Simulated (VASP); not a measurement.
# Te2Pt (Moncheite) (P-3m1) in VASP: a series of runs

Aim: see how the results for Te2Pt (Moncheite) move with the level of theory and the settings. Levels: PBE, revPBE+D3(BJ), LDA. Tasks: single point, molecular dynamics.

All numbers are computed with VASP 6.6.1; they aren't measurements. Logs are shortened: lines on timing, memory, paths and dates and some standing lists are left out, and cuts for length are marked.

### 1 The structure

Symmetry: P-3m1, No. 164, trigonal system. The conventional cell has a = 4.010 Å, b = 4.010 Å, c = 5.201 Å, α = 90.00°, β = 90.00°, γ = 120.00°. Pt (site symmetry -3m) has 6 Te at 2.66 Å as nearest neighbours. Te (site symmetry 3m) is surrounded by 3 Pt at 2.66 Å.

### 2 Single point, PBE

INCAR

```
SYSTEM = Te2Pt
  PREC = Accurate
  ENCUT = 450
  EDIFF = 1E-6
  ISMEAR = 0
  SIGMA = 0.02
  LREAL = .False.
  LASPH = .True.
  NELM = 80
  ALGO = Normal
  ISIF = 2
  LWAVE = .False.
  LCHARG = .False.
  GGA = PE
```

KPOINTS

```
Automatic mesh
0
Gamma
  4 4 3
  0 0 0
```

POSCAR

```
Te2Pt
1.0
    4.0100000000      0.0000000000      0.0000000000
   -2.0050000000      3.4727618692      0.0000000000
    0.0000000000      0.0000000000      5.2010000000
Pt Te
1 2
Direct
    0.0000000000      0.0000000000      0.0000000000
    0.6666666667      0.3333333333      0.7500000000
    0.3333333333      0.6666666667      0.2500000000
```

Potentials or basis: VASP PAW PBE potentials, release 64 (Pt_GW, Te_GW).

Command:

```sh
> cat potpaw_PBE.64/Pt_GW/POTCAR potpaw_PBE.64/Te_GW/POTCAR > POTCAR
> mpirun -np 1 vasp_std > vasp.out
```

OUTCAR:

```text
SYSTEM = Te2Pt
   PREC = Accurate
   ENCUT = 450
   EDIFF = 1E-6
   ISMEAR = 0
   LREAL = .False.
   LASPH = .True.
   NELM = 80
   ISIF = 2
   GGA = PE

 ion  position               nearest neighbor table
   1  0.000  0.000  0.000-   2 2.66   3 2.66   2 2.66   3 2.66   2 2.66   3 2.66
   2  0.667  0.333  0.750-   1 2.66   1 2.66   1 2.66   3 3.48   3 3.48   3 3.48   3 3.48   3 3.48
                             3 3.48
   3  0.333  0.667  0.250-   1 2.66   1 2.66   1 2.66   2 3.48   2 3.48   2 3.48   2 3.48   2 3.48
                             2 3.48

  LATTYP: Found a hexagonal cell.
 ALAT       =     4.0100000000
 C/A-ratio  =     1.2970074813

  Lattice vectors:

 A1 = (   4.0100000000,   0.0000000000,   0.0000000000)
 A2 = (  -2.0050000000,   3.4727618692,   0.0000000000)
 A3 = (   0.0000000000,   0.0000000000,   5.2010000000)

Analysis of symmetry for initial positions (statically):
=====================================================================
 Subroutine PRICEL returns:
 Original cell was already a primitive cell.

 Routine SETGRP: Setting up the symmetry group for a
 hexagonal supercell.

 Subroutine GETGRP returns: Found 12 space group operations
 (whereof 12 operations were pure point group operations)
 out of a pool of 24 trial point group operations.

The static configuration has the point symmetry D_3d.

Analysis of symmetry for dynamics (positions and initial velocities):
=====================================================================
 Subroutine PRICEL returns:
 Original cell was already a primitive cell.

 Routine SETGRP: Setting up the symmetry group for a
 hexagonal supercell.

 Subroutine GETGRP returns: Found 12 space group operations
 (whereof 12 operations were pure point group operations)
 out of a pool of 24 trial point group operations.

The dynamic configuration has the point symmetry D_3d.

 Subroutine INISYM returns: Found 12 space group operations
 (whereof 12 operations are pure point group operations),
 and found     1 'primitive' translations

----------------------------------------------------------------------------------------

                                     Primitive cell

  volume of cell :      72.4280

  direct lattice vectors                    reciprocal lattice vectors
     4.010000000  0.000000000  0.000000000     0.249376559  0.143977623  0.000000000
    -2.005000000  3.472761869  0.000000000     0.000000000  0.287955246  0.000000000
     0.000000000  0.000000000  5.201000000     0.000000000  0.000000000  0.192270717

  length of vectors
     4.010000000  4.010000000  5.201000000     0.287955246  0.287955246  0.192270717

  position of ions in fractional coordinates (direct lattice)
     0.000000000  0.000000000  0.000000000
     0.666666667  0.333333333  0.750000000
     0.333333333  0.666666667  0.250000000

  ion indices of the primitive-cell ions
   primitive index   ion index
                 1           1
                 2           2
                 3           3

----------------------------------------------------------------------------------------

 KPOINTS: Automatic mesh

Automatic generation of k-mesh.
 Grid dimensions read from file:
 generate k-points for:    4    4    3

 Generating k-lattice:

  Cartesian coordinates                     Fractional coordinates (reciprocal lattice)
     0.062344140  0.035994406  0.000000000     0.250000000  0.000000000  0.000000000
     0.000000000  0.071988812  0.000000000     0.000000000  0.250000000  0.000000000
     0.000000000  0.000000000  0.064090239     0.000000000  0.000000000  0.333333333

  Length of vectors
     0.071988812  0.071988812  0.064090239

  Shift w.r.t. Gamma in fractional coordinates (k-lattice)
     0.000000000  0.000000000  0.000000000

 Subroutine IBZKPT returns following result:
 ===========================================

 Found      9 irreducible k-points:

 Following reciprocal coordinates:
            Coordinates               Weight
  0.000000  0.000000  0.000000      1.000000
  0.250000 -0.000000  0.000000      6.000000
  0.500000 -0.000000  0.000000      3.000000
  0.250000  0.250000  0.000000      6.000000
  0.000000  0.000000  0.333333      2.000000
  0.250000 -0.000000  0.333333      6.000000
  0.000000  0.250000  0.333333      6.000000
  0.500000 -0.000000  0.333333      6.000000
  0.250000  0.250000  0.333333     12.000000
   k-points           NKPTS =      9   k-points in BZ     NKDIM =      9   number of bands    NBANDS=     15
   number of dos      NEDOS =    301   number of ions     NIONS =      3
   total plane-waves  NPLWV =  28224
   dimension x,y,z NGX =    28 NGY =   28 NGZ =   36
   dimension x,y,z NGXF=    56 NGYF=   56 NGZF=   72
   ions per type =               1   2
   NGX,Y,Z   is equivalent  to a cutoff of  11.61, 11.61, 11.51 a.u.
   NGXF,Y,Z  is equivalent  to a cutoff of  23.22, 23.22, 23.01 a.u.
 SYSTEM =  Te2Pt
   PREC   = accura    normal or accurate (medium, high low for compatibility)
   ISTART =      0    job   : 0-new  1-cont  2-samecut
   ICHARG =      2    charge: 1-file 2-atom 10-const
   ISPIN  =      1    spin polarized calculation?
   LNONCOLLINEAR =      F non collinear calculations
   LSORBIT =      F    spin-orbit coupling
   LASPH  =      T    aspherical Exc in radial PAW
   ENCUT  =  450.0 eV  33.07 Ry    5.75 a.u.   6.94  6.94  9.00*2*pi/ulx,y,z
   NELM   =     80;   NELMIN=  2; NELMDL= -5     # of ELM steps
   EDIFF  = 0.1E-05   stopping-criterion for ELM
   LREAL  =      F    real-space projection
   EDIFFG = 0.1E-04   stopping-criterion for IOM
   NSW    =      0    number of steps for IOM
   IBRION =     -1    ionic relax: 0-MD 1-quasi-New 2-CG
   NFREE  =      0    steps in history (QN), initial steepest desc. (CG)
   ISIF   =      2    stress and relaxation
   ISYM   =      2    0-nonsym 1-usesym 2-fastsym
   POTIM  = 0.5000    time-step for ionic-motion
   TEBEG  =    0.0;   TEEND  =   0.0 temperature during run
   PSTRESS=    0.0 pullay stress
   NELECT =      22.0000    total number of electrons
   NUPDOWN=      -1.0000    fix difference up-down
   EMIN   =  10.00;   EMAX   =-10.00  energy-range for DOS
   EFERMI =   0.00;   METHOD = LEGACY
   ISMEAR =     0;   SIGMA  =   0.02  broadening in eV -4-tet -1-fermi 0-gaus
   EFERMI_NEDOS =   21; number of points for ismear=-14 and -15
   IALGO  =     38    algorithm
   IMIX   =      4    mixing-type and parameters
     AMIX     =   0.40;   BMIX     =  1.00
     AMIX_MAG =   1.60;   BMIX_MAG =  1.00
  volume/ion in A,a.u.               =      24.14       162.92
  Fermi-wavevector in a.u.,A,eV,Ry     =   1.100475  2.079597 16.477281  1.211046
  Thomas-Fermi vector in A             =   2.236887
   LORBIT       =      0    0 simple, 1 ext, 2 COOP (PROOUT), +10 PAW based schemes
   GGA     = PE    functional components
   LHFCALC =     F    Hartree Fock is set to
   AEXX    =    0.0000 exact exchange contribution
   IVDW    =     0    specifies the selected vdW correction
   LEPSILON=     F    determine dielectric tensor
   LRPA    =     F    only Hartree local field effects (RPA)
 non-spin polarized calculation
 Gauss-broadening in eV      SIGMA  =   0.02
  energy-cutoff  :      450.00
  volume of cell :       72.43
 maximum number of plane-waves:      1580
 NGX is ok and might be reduce to    28
   NGX = 13   NGY = 13   NGZ = 17

 number of electron      22.0000003 magnetization

 Free energy of the ion-electron system (eV)
  ---------------------------------------------------
  ext. energy  EPLUGINS =         0.00000000
  ---------------------------------------------------
  free energy    TOTEN  =       -13.54554472 eV

  energy without entropy =      -13.54466136  energy(sigma->0) =      -13.54510304

 E-fermi :   9.0769     XC(G=0): -10.6419

 val. band max:        8.4589766593   @ k =   0.0000   0.2500   0.3333
 cond. band min:       9.0905914451   @ k =   0.2500   0.2500   0.0000
 fundamental gap:      0.6316147858
 Fermi energy:         9.0769100381

 k-point     1 :       0.0000    0.0000    0.0000
  band No.  band energies     occupation
      1      -5.3677      2.00000
      2      -1.8138      2.00000
      3       2.0199      2.00000
      4       2.8413      2.00000
      5       2.8413      2.00000
      6       4.9025      2.00000
      7       4.9025      2.00000
      8       6.1642      2.00000
      9       8.3572      2.00000
     10       8.3572      2.00000
     11      10.1027      0.00000
     12      10.1027      0.00000
     13      10.3165      0.00000
     14      11.6493      0.00000
     15      13.3308      0.00000

 k-point     2 :       0.2500   -0.0000    0.0000
  band No.  band energies     occupation
      1      -4.6903      2.00000
      2      -2.2018      2.00000
      3       2.7156      2.00000
      4       3.1956      2.00000
      5       3.2957      2.00000
      6       4.0977      2.00000
      7       4.6897      2.00000
      8       5.4067      2.00000
      9       6.5568      2.00000
     10       7.0205      2.00000
     11       7.9403      2.00000
     12      10.3335      0.00000
     13      10.9552      0.00000
     14      12.5692      0.00000
     15      14.6735      0.00000
[... 95 lines left out ...]
      3       1.5824      2.00000
      4       3.2481      2.00000
      5       3.3480      2.00000
      6       4.3651      2.00000
      7       5.1815      2.00000
      8       5.2589      2.00000
      9       5.5129      2.00000
     10       6.0032      2.00000
     11       7.5928      2.00000
     12       9.9893      0.00000
     13      10.5458      0.00000
     14      12.2260      0.00000
     15      13.1744      0.00000

 k-point     9 :       0.2500    0.2500    0.3333
  band No.  band energies     occupation
      1      -3.3642      2.00000
      2      -2.8737      2.00000
      3       2.3383      2.00000
      4       2.6194      2.00000
      5       3.4711      2.00000
      6       4.2280      2.00000
      7       4.5772      2.00000
      8       5.2364      2.00000
      9       5.7077      2.00000
     10       6.4442      2.00000
     11       6.8101      2.00000
     12       9.7992      0.00000
     13      11.1209      0.00000
     14      13.7807      0.00000
     15      14.9596      0.00000

------------------------ aborting loop because EDIFF is reached ----------------------------------------

  FORCE on cell =-STRESS in cart. coord.  units (eV):
  Direction    XX          YY          ZZ          XY          YZ          ZX
  --------------------------------------------------------------------------------------
  -------------------------------------------------------------------------------------
  Total        4.0885785      4.0885785      2.9084984      0.0000000      0.0000000      0.0000000
  in kB       90.4433615     90.4433615     64.3388337      0.0000000      0.0000000      0.0000000
  external PRESSURE =      81.7418522 kB  Pullay stress =       0.0000000 kB

 VOLUME and BASIS-vectors are now :
 -----------------------------------------------------------------------------
  energy-cutoff  :      450.00
  volume of cell :       72.43
      direct lattice vectors                 reciprocal lattice vectors
     4.010000000  0.000000000  0.000000000     0.249376559  0.143977623  0.000000000
    -2.005000000  3.472761869  0.000000000     0.000000000  0.287955246  0.000000000
     0.000000000  0.000000000  5.201000000     0.000000000  0.000000000  0.192270717

 POSITION                                       TOTAL-FORCE (eV/Angst)
 -----------------------------------------------------------------------------------
      0.00000      0.00000      0.00000         0.000000      0.000000     -0.000000
      2.00500      1.15759      3.90075        -0.000000     -0.000000     -0.773138
     -0.00000      2.31517      1.30025         0.000000      0.000000      0.773138
 -----------------------------------------------------------------------------------
    total drift:                               -0.000000     -0.000000     -0.000000

  FREE ENERGIE OF THE ION-ELECTRON SYSTEM (eV)
  ---------------------------------------------------
  free  energy   TOTEN  =       -13.5455447175 eV

  energy  without entropy=      -13.5446613610  energy(sigma->0) =      -13.54510304
```

Wall time 7.5 s (1 thread of AMD EPYC 9R45 (Zen 5), shared host); peak memory 0.14 GiB.

What came out:

- Free energy: -13.5455 eV
- Pressure: 8.2 GPa
- Largest force: 0.773 eV/Å
- Band gap on the k mesh: none (metal or under the smearing width)

Forces on the atoms (eV/Å):
```
Pt   0.000  0.000  0.000
Te   0.000  0.000 -0.773
Te   0.000  0.000  0.773
```

Stress tensor (GPa, compression positive):
```
9.04 0.00 0.00
0.00 9.04 0.00
0.00 0.00 6.43
```

Caveat: the k mesh is coarse (spacing up to 0.45 Å⁻¹), so the values aren't converged. Spin-orbit coupling is left out, which matters for the levels of Pt, Te.

[end of part 1 of 2]
